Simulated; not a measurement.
Crystal: ThSb.

```
Th Sb
1.0
     0.00000    3.15900    3.15900
     3.15900    0.00000    3.15900
     3.15900    3.15900    0.00000
Th Sb
1 1
Direct
  0.00000 0.00000 0.00000
  0.50000 0.50000 0.50000
```

Base run:

```yaml
Program: an electronic-structure code
Functional: LDA
Potentials_or_basis: built-in PAW
Cutoff: "420 eV (not typed: the program's choice for these potentials)"
k_mesh: 7 × 7 × 7
Occupations: gaussian, width 0.02 eV
Spin: no spin polarisation
```

Its results: band gap on the k mesh none (metal or under the smearing width); pressure -2.5 GPa.

Task: The run is repeated on the same cell with these changes: functional from LDA to RPBE; occupations from gaussian, width 0.02 eV to gaussian, width 0.05 eV. What comes out?

Result: Band gap on the k mesh none (metal or under the smearing width); pressure 3.6 GPa.

Caveats: spin-orbit coupling is left out, which moves the levels of the heavy elements; the PAW data sets come from PBE, with cores solved anew for the run's functional, which leaves a small shift of forces and pressure.

Wall times with 2 atoms in the input: RPBE single point, 0.98 s; LDA single point, 1.2 s. They ran on 2 threads of Arm Neoverse V1. The times give a sense of scale, and aren't a controlled comparison. The hosts were shared with other jobs. The program was a development build.
